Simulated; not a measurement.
# TiNi (P4/mmm): further runs

The runs below take TiNi through single point, equation of state, with LDA.

Everything below comes from runs of the program. Logs are shortened: lines on timing, memory, paths and dates and some standing lists are left out, and cuts for length are marked.

## Step 1: The crystal as given

It takes space group P4/mmm (No. 123, tetragonal). The conventional cell has a = 2.736 Å, b = 2.736 Å, c = 3.581 Å, α = 90.00°, β = 90.00°, γ = 90.00°. Ni (site symmetry 4/mmm) is surrounded by 8 Ti at 2.64 Å and 4 Ni at 2.74 Å. Around Ti (site symmetry 4/mmm) lie 8 Ni at 2.64 Å and 4 Ti at 2.74 Å.

The cell comes from a database or a generator and needn't be the stable form of this composition.

## Step 2: Single point, LDA, collinear spin, ferromagnetic start, 12.60 Å³/atom (volume scaled by 0.94)

Contents of input.yaml:

```yaml
crystal:
  lattice:
    - [2.679954615, 0.0, 0.0]
    - [0.0, 2.679954615, 0.0]
    - [0.0, 0.0, 3.5082994856]
  atoms:
    - { symbol: Ni, position: [0.0, 0.0, 0.0], spin: 1.0 }
    - { symbol: Ti, position: [0.5, 0.5, 0.5], spin: 1.0 }
hamiltonian:
  xc: lda
  pseudopotentials: { kind: paw }
magnetization:
  spin_polarized: true
kpoints:
  mp_grid: { grid: [10, 10, 8] }
scf:
  occupations: { method: fermi_dirac, width: 0.05 }
output:
  forces: true
  stress: true
  eigenvalues: true
```

Potentials or basis: built-in PAW.

Launch:

```
$ dft run input.yaml --threads 2 --pin off --max-ram 5632MiB --backend cpu --events-out ev --progress --plain --runs-dir out
```

What it wrote:

```text
Warning: RAYON_NUM_THREADS=2 ignored (pool sized by the plan → 2); use --threads N
Engine: dft, x86_64-unknown-linux-gnu
Pseudopotentials: kind: paw
Pseudopotential: Ni, paw, valence charge 18, recommended cutoff 420 eV (normal), Ni.paw
Pseudopotential: Ti, paw, valence charge 12, recommended cutoff 420 eV (normal), Ti.paw
Functional definition: SPW92
  exchange = slater_x
  correlation = pw_c
Crystal: 2 atoms, lattice volume = 25.197 Å³
Basis set: ecut = 420 eV, 511 PW (Γ)
Bands: 20, of which v1, the nominal top of the filled ones, is band 15 counted from 1 (14 counted from 0)
Symmetry: 16 space group operations
Space group: P4/mmm (ITA 123), of the structure as read, at distance tolerance 2.9e-5 Å
Magnetic group: BNS 123.339 (UNI 999), of the structure as read, at distance tolerance 2.9e-5 Å
k-points: 105 of 800
Non-local potential: Ni, projectors of the file, l = 0: 3, l = 1: 2, l = 2: 3, l = 3: 1
Non-local potential: Ti, projectors of the file, l = 0: 3, l = 1: 2, l = 2: 3, l = 3: 1
PAW form: soft (Blöchl's): semilocal exchange-correlation on the pseudo side does not see the compensation charge
PAW frozen core: Ni, regenerated for the run's functional, and the local potential with it (the file was generated under x = pbe(κ = 0.804, μ = 0.2195149727645171), c = pbe(β = 0.06672455060314922))
PAW frozen core: Ti, regenerated for the run's functional, and the local potential with it (the file was generated under x = pbe(κ = 0.804, μ = 0.2195149727645171), c = pbe(β = 0.06672455060314922))
PAW one-centre angular grid: Ni, 590 points (default); XC on 64 Gauss nodes
PAW one-centre angular grid: Ti, 590 points (default); XC on 64 Gauss nodes
Initial density: superposition of atomic densities (chi_scale 0.1, normalization cell)
Starting moments: Σ|m| = 2 μB on 2 of 2 sites
Initial wavefunctions: pseudopotential atomic-orbital guess
Functional: x = slater, c = lda
SCF iter   1: F=—  HF=-8224.406327 eV  |F-HF|=—  |Δ(HF+E_count)|=         —  Δρ=1.32e-1 (↑1.32e-1 ↓5.12e-2)  dr2=1.77e0  dr2_m=1.73e0  M=0.253 μB ∫|m|=0.270 μB  β_m=0.30  ethr=3.10e-3  ⟨swp⟩=3.5  Hψ=15743  notcnv=0
Mixer restart at iter 1: flushing history
preconditioner: auto → none  [metal: Δε(μ)=0.007 eV  Ē_g=5.598 eV  σ=0.050 eV  W_gap=0.04  n_scr=6 (ndim 8)  ℏωp=27.7 eV  f_vac=0.000  D(μ)=2.04/eV (n_scr^D=28)  sad-step TF]
SCF iter   2: F=—  HF=-8223.593126 eV  |F-HF|=—  |Δ(HF+E_count)|=   8.13e-1  Δρ=7.40e-2 (↑7.09e-2 ↓7.40e-2)  dr2=7.85e-1  dr2_m=1.06e0  M=0.165 μB ∫|m|=0.181 μB  β_m=0.50  ethr=3.10e-3  ⟨swp⟩=2.1  Hψ=7934  notcnv=0  defer=7
SCF iter   3: F=—  HF=-8224.144585 eV  |F-HF|=—  |Δ(HF+E_count)|=   5.51e-1  Δρ=6.07e-2 (↑6.07e-2 ↓3.00e-2)  dr2=8.82e-1  dr2_m=3.07e-1  M=0.145 μB ∫|m|=0.160 μB  β_m=0.52  ethr=2.62e-3  ⟨swp⟩=3.5  Hψ=8717  notcnv=0  defer=7
SCF iter   4: F=—  HF=-8224.340943 eV  |F-HF|=—  |Δ(HF+E_count)|=   1.96e-1  Δρ=1.65e-2 (↑1.34e-2 ↓1.65e-2)  dr2=6.53e-2  dr2_m=4.05e-2  M=0.055 μB ∫|m|=0.063 μB  β_m=0.53  ethr=2.62e-3  ⟨swp⟩=2.1  Hψ=6838  notcnv=0  defer=9
SCF iter   5: F=—  HF=-8224.426259 eV  |F-HF|=—  |Δ(HF+E_count)|=   8.53e-2  Δρ=8.46e-3 (↑5.36e-3 ↓8.46e-3)  dr2=3.11e-2  dr2_m=8.20e-4  M=0.022 μB ∫|m|=0.027 μB  β_m=0.75  ethr=2.18e-4  ⟨swp⟩=2.3  Hψ=6820  notcnv=0  defer=9
SCF iter   6: F=—  HF=-8224.435700 eV  |F-HF|=—  |Δ(HF+E_count)|=   9.44e-3  Δρ=2.23e-3 (↑9.53e-4 ↓2.23e-3)  dr2=1.82e-3  dr2_m=3.23e-4  M=0.009 μB ∫|m|=0.010 μB  β_m=0.71  ethr=1.04e-4  ⟨swp⟩=2.1  Hψ=6718  notcnv=0  defer=9
SCF iter   7: F=—  HF=-8224.435865 eV  |F-HF|=—  |Δ(HF+E_count)|=   1.65e-4  Δρ=9.46e-4 (↑9.46e-4 ↓3.28e-4)  dr2=2.12e-4  dr2_m=3.18e-5  M=0.003 μB ∫|m|=0.004 μB  β_m=0.82  ethr=6.07e-6  ⟨swp⟩=1.9  Hψ=6211  notcnv=0  defer=9
SCF iter   8: F=—  HF=-8224.435902 eV  |F-HF|=—  |Δ(HF+E_count)|=   3.68e-5  Δρ=2.09e-4 (↑2.09e-4 ↓1.41e-4)  dr2=1.44e-5  dr2_m=1.60e-6  M=0.001 μB ∫|m|=0.002 μB  β_m=0.85  ethr=7.07e-7  ⟨swp⟩=2.2  Hψ=5866  notcnv=0  defer=9
SCF iter   9: F=—  HF=-8224.435907 eV  |F-HF|=—  |Δ(HF+E_count)|=   4.94e-6  Δρ=5.09e-5 (↑5.09e-5 ↓2.61e-5)  dr2=5.43e-7  dr2_m=2.73e-7  M=0.001 μB ∫|m|=0.001 μB  β_m=0.92  ethr=4.79e-8  ⟨swp⟩=2.0  Hψ=5567  notcnv=0  defer=9
SCF iter  10: F=—  HF=-8224.435907 eV  |F-HF|=—  |Δ(HF+E_count)|=   9.22e-8  Δρ=2.43e-5 (↑1.79e-5 ↓2.43e-5)  dr2=2.79e-7  dr2_m=3.03e-8  M=0.000 μB ∫|m|=0.000 μB  β_m=0.95  ethr=1.81e-9  ⟨swp⟩=2.0  Hψ=6285  notcnv=0  defer=9
SCF iter  11: F=—  HF=-8224.435907 eV  |F-HF|=—  |Δ(HF+E_count)|=   5.55e-8  Δρ=1.81e-5 (↑1.40e-5 ↓1.81e-5)  dr2=2.04e-7  dr2_m=1.14e-9  M=0.000 μB ∫|m|=0.000 μB  β_m=0.81  ethr=9.28e-10  ⟨swp⟩=1.1  Hψ=4276  notcnv=0  defer=9
SCF iter  12: F=—  HF=-8224.435907 eV  |F-HF|=—  |Δ(HF+E_count)|=   1.81e-8  Δρ=4.80e-6 (↑2.82e-6 ↓4.80e-6)  dr2=1.19e-8  dr2_m=2.60e-10  M=0.000 μB ∫|m|=0.000 μB  β_m=0.88  ethr=6.81e-10  ⟨swp⟩=2.1  Hψ=5233  notcnv=0  defer=9
SCF iter  13: F=—  HF=-8224.435907 eV  |F-HF|=—  |Δ(HF+E_count)|=  9.15e-10  Δρ=8.79e-7 (↑8.79e-7 ↓7.67e-7)  dr2=4.05e-10  dr2_m=2.19e-11  M=0.000 μB ∫|m|=0.000 μB  β_m=0.72  ethr=3.98e-11  ⟨swp⟩=2.0  Hψ=5589  notcnv=0  defer=9
SCF iter  14: F=-8224.435907 eV  HF=-8224.435907 eV  |F-HF|=1.36e-10  |Δ(HF+E_count)|=  2.73e-11  Δρ=4.98e-7 (↑3.86e-7 ↓4.98e-7)  dr2=1.52e-10  dr2_m=2.07e-12  M=0.000 μB ∫|m|=0.000 μB  ethr=1.35e-12  ⟨swp⟩=1.4  Hψ=12370  notcnv=0
SCF 1 converged in 14 iterations: F = -8224.435907 eV  dr2 = 1.52e-10
WARN: the starting moments were not kept: the SCF closed with an absolute magnetisation of 4.7e-6 μB, where they sum to 2 μB in size (2 sites). That is at most 0.1 of that sum. Measured as dr2_m measures the in/out step, that magnetisation stands 8.8e-12 eV from none, at or under the dr2_threshold of 1.0e-7 eV: it is no larger than a step whose dr2_m would equal this threshold. The system may hold no moment; this SCF shows only that its start led to no more than that. To try another start: raise the starting moments (crystal.atoms[].spin, magnetization.per_species, magnetization.initial_magnetization, or on a non-collinear deck that types none of these the spinor_matrix: blocks that start its atoms; where the total moment is fixed, keep their sum and leave initial_magnetization as it is; typed ones take the place of any that the run laid by itself, positive ones on a crystal's lanthanoids without a Hubbard term where scf.initial_density.shell_occupations: [] is typed) or, if the notice of its spin-set hold's release reads "site moments contracting" or "site moments show no strong build", lengthen the hold (scf.mixing.spin_hold: { on: { confirm: 4 } }). Each may lead to a state that holds a moment. A second SCF, from the converged charge density, with the starting moments and any scf.initial_density.shell_occupations laid on it anew, would have followed, and was not run: the deck does not ask for one (magnetization.retry_lost_moments is false, the default). To let it run, set magnetization.retry_lost_moments: true and run the deck again, where that key's refused combinations let it; where memory then withholds it, that run's warning says so.
SCF converged after 14 iterations
Magnetization: 0.0000 μB (15.0000 up, 15.0000 down)
Absolute magnetization: 0.0000 μB (∫|ρ↑−ρ↓|, with the PAW one-centre terms)
Spin contamination: 0.0000 ħ² per cell (⟨S²⟩ above its minimum at these occupations)
Per-site moments (μB) at R_I (Å): [(-4.319826471952331e-8, 1.0651864817479861), (3.3727456356342476e-6, 1.0651864817479861)]
Free energy (F): -8224.435907 eV
Harris-Foulkes:  -8224.435907 eV  (|F-HF|=1.36e-10)
Internal energy: -8224.416051 eV  (E = F + TS)
E sigma→0 (E₀):  -8224.425979 eV
Entropy (-TS):   -0.019855 eV (-9.928 meV/atom)
Fermi energy:    17.003594 eV
--- Per-component energies (eV) ---
  E_band       = -418.300741
  E_kinetic    = 560.196344
  E_local      = -4470.702430  (includes V_loc(G=0)·N_el)
  E_nonlocal   = 647.744602
  E_hartree    = 1886.687655
  E_xc         = -183.346866
  E_vxc        = -233.891716  (∫ρ·V_xc dr)
  E_paw        = -2560.795839  (= ΣΔE_a)
  E_vpaw       = -695.024170  (= ΣTr[D̂ρ^β])
  E_aug_tail   = 0.000492  (compensation charges beyond the density's cutoff)
  E_ewald      = -4104.960080
  E_core_change = 0.760071  (= ΣΔE_core)
  E_smearing   = -0.019855  (= −TS)
  E_closure    = 0.000000  (closes the sum)
  Σ components = -8224.435907   (vs F -8224.435907, Δ=0.00e0)
--- Forces (eV/Å), atoms counted from 1 ---
  atom   1  Ni    -0.00000000     0.00000000     0.00000000
  atom   2  Ti     0.00000000     0.00000000     0.00000000
  max |Σ_I F_I| component: 4.66e-29 eV/Å
--- Stress (GPa, compression-positive) ---
       -1.742991       0.000000       0.000000
        0.000000      -1.742991       0.000000
        0.000000       0.000000      -2.964456
  P = ⅓ Tr σ = -2.1501 GPa (-21.501 kbar)
--- Band table (eV; the first three rows and the last of 210) ---
  k-point 0 ↑: bands = ["-85.6468", "-46.5111", "-46.4181", "-46.4181", "-39.1109", "-15.6707", "-15.2732", "-15.2732", "9.1921", "12.8127", "13.3255", "15.0396", "15.0396", "15.7606", "16.6882", "17.7355", "20.1883", "20.1883", "20.6465", "21.1577"]
  k-point 1 ↑: bands = ["-85.6468", "-46.5117", "-46.4181", "-46.4181", "-39.1096", "-15.6833", "-15.2731", "-15.2731", "9.4173", "12.8801", "13.3980", "15.0737", "15.0737", "15.7703", "16.5852", "17.5132", "20.0123", "20.0123", "20.5958", "20.6308"]
  k-point 2 ↑: bands = ["-85.6467", "-46.5130", "-46.4180", "-46.4180", "-39.1065", "-15.7135", "-15.2728", "-15.2728", "10.0613", "13.0166", "13.5943", "15.1625", "15.1625", "15.7940", "16.3157", "16.7780", "19.6101", "19.6101", "19.6589", "20.5926"]
  k-point 104 ↓: bands = ["-85.6383", "-46.5028", "-46.4655", "-46.4655", "-38.8905", "-15.9328", "-15.9328", "-15.5514", "13.8116", "14.2741", "14.3364", "14.3364", "15.4227", "15.4227", "15.4767", "16.2648", "19.9528", "21.7026", "24.4729", "26.0655"]
```

Run time: 12 s. Hardware: 2 threads of Intel Xeon at 2.50GHz (Skylake/Cascade Lake), shared host; peak memory 0.43 GiB.

Results:

```
Free energy            : -8224.4359 eV
Pressure               : -2.2 GPa
Band gap on the k mesh : none (metal or under the smearing width)
Net moment             : 0.00 μB per cell
Absolute moment        : 0.00 μB per cell
```

Caveat: the PAW data sets come from PBE, with cores solved anew for the run's functional, which leaves a small shift of forces and pressure; the starting moments weren't kept.

## Step 3: Single point, LDA, collinear spin, ferromagnetic start, 12.87 Å³/atom (volume scaled by 0.96)

input.yaml: that of step 2 with these lines changed.

```diff
@@ -2,5 +2,5 @@
   lattice:
-    - [2.679954615, 0.0, 0.0]
-    - [0.0, 2.679954615, 0.0]
-    - [0.0, 0.0, 3.5082994856]
+    - [2.6988281566, 0.0, 0.0]
+    - [0.0, 2.6988281566, 0.0]
+    - [0.0, 0.0, 3.5330066341]
   atoms:
@@ -21 +21,5 @@
   eigenvalues: true
+  write_density: true
+  write_potential: true
+  elf: true
+  volumetric_format: npy
```

Potentials or basis: built-in PAW.

Launch:

```
$ dft run input.yaml --threads 2 --pin off --max-ram 5632MiB --backend cpu --events-out ev --progress --plain --runs-dir out
```

Wall time 13 s (2 threads of Intel Xeon at 2.50GHz (Skylake/Cascade Lake), shared host); peak memory 0.44 GiB.

The run converged. Its results:

```yaml
Free_energy: -8224.4226 eV
Pressure: -5.7 GPa
Band_gap_on_the_k_mesh: none (metal or under the smearing width)
Net_moment: 0.00 μB per cell
Absolute_moment: 0.00 μB per cell
```

Caveat: the PAW data sets come from PBE, with cores solved anew for the run's functional, which leaves a small shift of forces and pressure; the starting moments weren't kept.

## Step 4: Single point, LDA, collinear spin, ferromagnetic start, 13.13 Å³/atom (volume scaled by 0.98)

input.yaml: that of step 3 with these lines changed.

```diff
@@ -2,5 +2,5 @@
   lattice:
-    - [2.6988281566, 0.0, 0.0]
-    - [0.0, 2.6988281566, 0.0]
-    - [0.0, 0.0, 3.5330066341]
+    - [2.7174413528, 0.0, 0.0]
+    - [0.0, 2.7174413528, 0.0]
+    - [0.0, 0.0, 3.557372967]
   atoms:
@@ -21,5 +21 @@
   eigenvalues: true
-  write_density: true
-  write_potential: true
-  elf: true
-  volumetric_format: npy
```

Launch:

```
$ dft run input.yaml --threads 2 --pin off --max-ram 5632MiB --backend cpu --events-out ev --progress --plain --runs-dir out
```

Run time: 12 s. Hardware: 2 threads of Intel Xeon at 2.50GHz (Skylake/Cascade Lake), shared host; peak memory 0.43 GiB.

The run converged. Its results:

```
Free energy            : -8224.3979 eV
Pressure               : -9.0 GPa
Band gap on the k mesh : none (metal or under the smearing width)
Net moment             : 0.00 μB per cell
Absolute moment        : 0.00 μB per cell
```

Caveat: the PAW data sets come from PBE, with cores solved anew for the run's functional, which leaves a small shift of forces and pressure; the starting moments weren't kept.

## Step 5: Single point, LDA, collinear spin, ferromagnetic start, 13.40 Å³/atom

input.yaml: that of step 4 with these lines changed.

```diff
@@ -2,5 +2,5 @@
   lattice:
-    - [2.7174413528, 0.0, 0.0]
-    - [0.0, 2.7174413528, 0.0]
-    - [0.0, 0.0, 3.557372967]
+    - [2.735803, 0.0, 0.0]
+    - [0.0, 2.735803, 0.0]
+    - [0.0, 0.0, 3.58141]
   atoms:
@@ -21 +21,5 @@
   eigenvalues: true
+  write_density: true
+  write_potential: true
+  elf: true
+  volumetric_format: npy
```

Launch:

```
$ dft run input.yaml --threads 2 --pin off --max-ram 5632MiB --backend cpu --events-out ev --progress --plain --runs-dir out
```

Run time: 13 s. Hardware: 2 threads of Intel Xeon at 2.50GHz (Skylake/Cascade Lake), shared host; peak memory 0.45 GiB.

It converged, with:

* Free energy: -8224.3630 eV
* Pressure: -11.8 GPa
* Band gap on the k mesh: none (metal or under the smearing width)
* Net moment: 0.00 μB per cell
* Absolute moment: 0.00 μB per cell

Caveat: the PAW data sets come from PBE, with cores solved anew for the run's functional, which leaves a small shift of forces and pressure; the starting moments weren't kept.

## Step 6: Single point, LDA, collinear spin, ferromagnetic start, 13.67 Å³/atom (volume scaled by 1.02)

input.yaml: that of step 5 with these lines changed.

```diff
@@ -2,5 +2,5 @@
   lattice:
-    - [2.735803, 0.0, 0.0]
-    - [0.0, 2.735803, 0.0]
-    - [0.0, 0.0, 3.58141]
+    - [2.7539214287, 0.0, 0.0]
+    - [0.0, 2.7539214287, 0.0]
+    - [0.0, 0.0, 3.6051286382]
   atoms:
@@ -21,5 +21 @@
   eigenvalues: true
-  write_density: true
-  write_potential: true
-  elf: true
-  volumetric_format: npy
```

Potentials or basis: built-in PAW.

Launch:

```
$ dft run input.yaml --threads 2 --pin off --max-ram 5632MiB --backend cpu --events-out ev --progress --plain --runs-dir out
```

Wall time 12 s (2 threads of Intel Xeon at 2.50GHz (Skylake/Cascade Lake), shared host); peak memory 0.44 GiB.

Results (log left out):

```
Free energy            : -8224.3190 eV
Pressure               : -14.4 GPa
Band gap on the k mesh : none (metal or under the smearing width)
Net moment             : 0.00 μB per cell
Absolute moment        : 0.00 μB per cell
```

Caveat: the PAW data sets come from PBE, with cores solved anew for the run's functional, which leaves a small shift of forces and pressure; the starting moments weren't kept.

## Step 7: Single point, LDA, collinear spin, ferromagnetic start, 13.94 Å³/atom (volume scaled by 1.04)

input.yaml: that of step 6 with these lines changed.

```diff
@@ -2,5 +2,5 @@
   lattice:
-    - [2.7539214287, 0.0, 0.0]
-    - [0.0, 2.7539214287, 0.0]
-    - [0.0, 0.0, 3.6051286382]
+    - [2.7718045364, 0.0, 0.0]
+    - [0.0, 2.7718045364, 0.0]
+    - [0.0, 0.0, 3.6285392204]
   atoms:
```

Launch:

```
$ dft run input.yaml --threads 2 --pin off --max-ram 5632MiB --backend cpu --events-out ev --progress --plain --runs-dir out
```

Wall time 12 s (2 threads of Intel Xeon at 2.50GHz (Skylake/Cascade Lake), shared host); peak memory 0.44 GiB.

It converged, with:

* Free energy: -8224.2669 eV
* Pressure: -16.7 GPa
* Band gap on the k mesh: none (metal or under the smearing width)
* Net moment: 0.00 μB per cell
* Absolute moment: 0.00 μB per cell

Caveat: the PAW data sets come from PBE, with cores solved anew for the run's functional, which leaves a small shift of forces and pressure; the starting moments weren't kept.

## Step 8: Single point, LDA, collinear spin, ferromagnetic start, 14.21 Å³/atom (volume scaled by 1.06)

input.yaml: that of step 7 with these lines changed.

```diff
@@ -2,5 +2,5 @@
   lattice:
-    - [2.7718045364, 0.0, 0.0]
-    - [0.0, 2.7718045364, 0.0]
-    - [0.0, 0.0, 3.6285392204]
+    - [2.7894598184, 0.0, 0.0]
+    - [0.0, 2.7894598184, 0.0]
+    - [0.0, 0.0, 3.6516515584]
   atoms:
```

Launch:

```
$ dft run input.yaml --threads 2 --pin off --max-ram 5632MiB --backend cpu --events-out ev --progress --plain --runs-dir out
```

Run time: 12 s. Hardware: 2 threads of Intel Xeon at 2.50GHz (Skylake/Cascade Lake), shared host; peak memory 0.45 GiB.

It converged, with:

```
Free energy            : -8224.2076 eV
Pressure               : -18.7 GPa
Band gap on the k mesh : none (metal or under the smearing width)
Net moment             : 0.00 μB per cell
Absolute moment        : 0.00 μB per cell
```

Caveat: the PAW data sets come from PBE, with cores solved anew for the run's functional, which leaves a small shift of forces and pressure; the starting moments weren't kept.

## Step 9: Equation of state, LDA, collinear spin, ferromagnetic start

Potentials or basis: built-in PAW.

No new run: the results of the series are fitted here.

Results:

- Equilibrium volume: 12.45 Å³/atom (rough: see the caveat)
- Bulk modulus at fixed shape and positions: 188 GPa (rough)

Energy against volume, from the lowest point:
```csv
volume (Å³/atom),energy (meV/atom)
12.599,0.00
12.867,6.66
13.135,19.02
13.403,36.47
13.671,58.46
13.939,84.51
14.207,114.18
```

Caveat: the minimum lies near or beyond the end of the volumes run; the cell was scaled at fixed shape and fractional positions, which overstates the stiffness of a crystal with free parameters, most of all of layers and chains.
